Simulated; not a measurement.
Time against size: HSE06, supercells of SiO2, on 1 × GB200

The runs below are of the program on a node with four NVIDIA GB200 cards and 144 Grace (Neoverse V2) cores, one at a time and with no other job on the machine; times are wall-clock times from launch to exit. Times and memory are rounded to two significant figures, and ratios are formed from the unrounded values. A row is a single run, so small differences between rows aren't established. System services beside the runs took up to 5 cores (rounded up). Precision is the program's default, which can work at lower precision in parts of a run. Card memory is the largest of readings taken every 0.4 s, so short peaks can be missed, and it isn't given for runs under about 3 s. It shows what a run took, which needn't be the least that it can run in: the program holds more work at once where threads and free memory allow.

The smallest member is SiO2 (I-42d), atoms displaced at random by about 0.04 Å along each cell vector. Its input:

```yaml
crystal:
  lattice:
    - [-2.477290, 2.477290, 3.655671]
    - [2.477290, -2.477290, 3.655671]
    - [2.477290, 2.477290, -3.655671]
  atoms:
    - { symbol: Si, position: [0.018471, -0.005236, 0.003119] }
    - { symbol: Si, position: [0.751157, 0.256598, 0.488924] }
    - { symbol: O, position: [0.371723, 0.215850, 0.338297] }
    - { symbol: O, position: [0.965120, 0.620952, 0.844520] }
    - { symbol: O, position: [0.771051, 0.128334, 0.148889] }
    - { symbol: O, position: [0.849738, 0.037620, 0.650118] }
kpoints:
  mp_grid: { grid: [1, 1, 1] }
hamiltonian:
  xc: hse06
  pseudopotentials: { paw: { folder: soft_1 } }
scf:
  occupations: { method: fixed }
output: { forces: true }
```

The program chose a cutoff of 420 eV. The folder soft_1 holds one of the program's own sets of PAW files, generated with PBE and used with every functional where the input names it. For this functional the program regenerates the frozen cores at set-up.

Command, without the flags for output files and display:

```bash
dft run input.yaml --backend cuda --devices 1
```

```
atoms  electrons  k mesh  k points  plane waves  dense FFT grid  bands at the start  SCF iterations  threads  wall time  SCF clock  outside it  host memory (GiB)  fullest card (GiB)                                          remarks
    6         32   1×1×1         1         1769        36×36×36                  22              15       22      1.6 s     0.27 s       1.3 s                1.7                      band table 0.024 s; exchange on 20×20×20 points
   12         64   1×1×1         1         3525        36×36×72                  44              15       44      1.5 s     0.36 s       1.1 s                1.8                      band table 0.032 s; exchange on 20×20×40 points
   24        128   1×1×1         1         7017        72×36×72                  88              15       72      1.7 s     0.52 s       1.2 s                1.9                      band table 0.049 s; exchange on 40×20×40 points
   72        384   1×1×1         1        21013       72×72×108                 264              16       72      3.4 s      1.6 s       1.8 s                2.4                 6.9   band table 0.15 s; exchange on 40×40×60 points
  108        576   1×1×1         1        31547      108×72×108                 396              17       72      5.5 s      3.4 s       2.1 s                3.0                 9.5   band table 0.28 s; exchange on 60×40×60 points
  216       1152   1×1×1         1        63153     108×108×144                 792              18       72       14 s       11 s       2.5 s                5.2                  24    band table 1.2 s; exchange on 60×60×80 points
  384       2048   1×1×1         1       112125     144×144×144                1408              18       72       40 s       37 s       3.8 s                 11                  57    band table 4.6 s; exchange on 80×80×80 points
```

The SCF clock is the program's own. It runs from the start of the first SCF loop to the final result and holds forces, stress, later SCFs and response steps. Outside it lie start-up, exit and the set-up ahead of the first loop, which depends on the cell and the method.

SCF iterations are those that the program logged, summed over all steps and exchange cycles of a run; an SCF made in search of a lower state can go uncounted. A hybrid's count includes the PBE SCF that it starts from. Runs at Γ alone can use real arithmetic, which is cheaper than at other k points.

«exchange on a×b×c points»: exact exchange forms its pair densities on this grid and not on the dense one, without the augmentation charges, which are treated apart. «band table a s»: behind the SCF the program solved its bands further for a band table, asked for or not, which took a s of the SCF clock (told where that is 5 % of it or more).

One k point is too coarse a mesh for the properties of small cells; the series shows cost alone.

The threads change along the series too.

Of the smallest member's 1.6 s, 1.3 s lies outside the SCF clock, so the wall time grows less with size than the clocked work: from 6 to 384 atoms the wall time changes by a factor of 26, and the time on the SCF clock by 140. The smallest member has under 2 s on the SCF clock, so these factors are rough.

From 108 to 384 atoms the time on the SCF clock grows as N^1.9: a straight line in log t against log N through the 3 rows with 108, 216, 384 atoms, which misses none by more than 7 %. This is a local slope, which needn't hold at other sizes, and it lies below the formal N^3 of the method.

Problem. How long does the member with 480 atoms take (1×1×1 mesh, 1 k point, 140245 plane waves, 1760 bands)?

Solution. 64 s, in 18 SCF iterations, with 15 GiB of host memory and 83 GiB on the fullest card. It made 2 exchange cycles. Remarks: band table 7.4 s; exchange on 80×80×100 points. For the SCF clock (59 s) the power law gives 54 s, under by 9 %.
